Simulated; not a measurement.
MgBr2:

```
Br Mg
1.0
     3.81000    0.00000    0.00000
    -1.90500    3.29956    0.00000
     0.00000    0.00000    6.26000
Br Mg
2 1
Direct
  0.66667 0.33333 0.75000
  0.33333 0.66667 0.25000
  0.00000 0.00000 0.00000
```

Program: an electronic-structure code. Alike in all runs: task band structure; potentials or basis built-in PAW; no spin polarisation; cell as given.

Q: Order these runs on this cell by their band gap on the k mesh, lowest first.
A. level HSE06; k mesh 6 × 6 × 4; cutoff (eV) 420; smearing fixed; level hse06; run kind scf
B. level LDA; k mesh 12 × 12 × 4; cutoff (eV) 420; smearing fixed; level lda; run kind scf
C. level PBE0; k mesh 6 × 6 × 4; cutoff (eV) 420; smearing fixed; level pbe0; run kind scf
D. level PBEsol; k mesh 8 × 8 × 5; cutoff (eV) 420; smearing fermi-dirac 0.05 eV; points for each segment of the path 14
E. level r2SCAN; k mesh 12 × 12 × 4; cutoff (eV) 500; smearing fixed; level r2scan; run kind scf

A: B (3.93 eV), D (4.12 eV), E (5.11 eV), A (5.48 eV), C (6.18 eV).

A k mesh can miss the band edges.

Not every run made on this cell is shown here.

Timing: 5 timed runs behind this (inputs of 3 atoms) needed 1.8 to 37 s of wall time each (median 11 s), on 1 to 2 threads of AMD EPYC 7R13 (Zen 3) or Intel Xeon at 2.3 GHz, plus one NVIDIA H100 GPU for 2 of the runs. The hosts were shared, and the program was a development build.
